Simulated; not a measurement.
# CaSn: a faulty run and its cure

Someone meant to compute CaSn with PBE, plane waves and PAW and wrote this input.

```yaml
crystal:
  lattice:
    - [2.4137587036, -5.7536516561, 0.0]
    - [2.4137587036, 5.7536516561, 0.0]
    - [0.0, 0.0, 4.38320957]
  atoms:
    - { symbol: Ca, position: [0.1333139, 0.8666861, 0.25] }
    - { symbol: Ca, position: [0.8666861, 0.1333139, 0.75] }
    - { symbol: Sn, position: [0.4156536, 0.5843464, 0.25] }
    - { symbol: Sn, position: [0.5843464, 0.4156536, 0.75] }
basis:
  ecutwfc: 420
kpoints:
  mp_grid: { grid: [10, 10, 10] }
hamiltonian:
  xc: pbe
scf:
  occupations: { method: gaussian, width: 0.1 }
  max_iter: 3
output:
  forces: true
  stress: true
  eigenvalues: true
```

From the log (HF is the Harris–Foulkes energy, dr2 the density residual in eV):

```text
Pseudopotential: Ca, paw, valence charge 10, recommended cutoff 420 eV (normal)
Pseudopotential: Sn, paw, valence charge 14, recommended cutoff 420 eV (normal)
Crystal: 4 atoms, lattice volume = 121.747 Å³
Basis set: ecut = 420 eV, 2373 PW (Γ), exchange–correlation on 90×90×60 points (8 copies of the dense FFT grid, shifted against one another)
Bands: 29, of which v1, the nominal top of the filled ones, is band 24 counted from 1 (23 counted from 0)
Symmetry: 8 space group operations
Space group: Cmcm (ITA 63), of the structure as read, at distance tolerance 5.0e-5 Å
k-points: 186 of 1000
Initial density: superposition of atomic densities, corrected by the library's trained network
SCF iter   1: HF=-15684.748816 eV  Δρ=1.40e-3  dr2=6.87e-3
SCF iter   2: HF=-15684.748228 eV  Δρ=8.92e-4  dr2=3.16e-3
SCF iter   3: HF=-15684.747681 eV  Δρ=1.55e-4  dr2=1.11e-4
Error: did not converge after 3 iterations: dr2 = 1.11e-4 (threshold 1.00e-7), under the density mixer `msr1`, which `scf.mixing.algorithm: auto` chose by the deck's other keys (type `scf.mixing.algorithm: msr1` to keep it); raise `scf.max_iter`, which need not help a stalled SCF …
```

Question: Name the fault and the cure.

Answer: The fault is too few SCF iterations allowed. The limit came before the density residual met its threshold. The cure is a higher or no limit.

Mended input, as a difference:

```diff
 scf:
-  max_iter: 3
```

The mended run converges, with a pressure of 0.47 GPa, a largest force of 0.172 eV/Å, no gap.

Cost: of two timed runs behind this (inputs of 4 atoms; 1 unconverged or failed), the shorter lasted 7.2 s of wall time and the longer 9.7 s, on 2 threads (processor not recorded). The program was a development build.
